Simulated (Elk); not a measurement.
## TePb: equation of state with LDA

Crystal: TePb.

```
Pb Te
1.0
     0.00000    3.23100    3.23100
     3.23100    0.00000    3.23100
     3.23100    3.23100    0.00000
Pb Te
1 1
Direct
  0.00000 0.00000 0.00000
  0.50000 0.50000 0.50000
```

```
Program             : Elk 11.2.3 (patched build)
Task                : equation of state
Functional          : LDA
Potentials or basis : APW+lo converged
rgkmax              : 10
k mesh              : 7 × 7 × 7
Occupations         : fermi-dirac, width 0.05 eV
Spin                : no spin polarisation
Muffin-tin radii    : Pb 2.8, Te 2.6 bohr
gmaxvr              : 20
lmaxapw             : 10
lmaxo               : 8
nrmtscf             : 1.5
nxlo                : 2
lorbcnd             : yes
nempty              : 8
epspot              : 1e-06
epsengy             : 1e-05
maxscl              : 120
tforce              : yes
```

```yaml
Equilibrium_volume: 32.48 Å³/atom
Bulk_modulus: 48 GPa
Pressure_derivative_of_the_bulk_modulus: 4.2
```

Energy against volume, from the lowest point:
```csv
volume (Å³/atom),energy (meV/atom)
31.706,2.80
32.380,0.00
33.055,1.39
33.730,6.74
34.404,15.50
35.079,27.29
35.753,41.94
```

All runs of the series together: 4.1 min on 2 threads of Arm Neoverse V1, with other jobs on the host.

 Zero-point motion and thermal expansion aren't in these numbers.
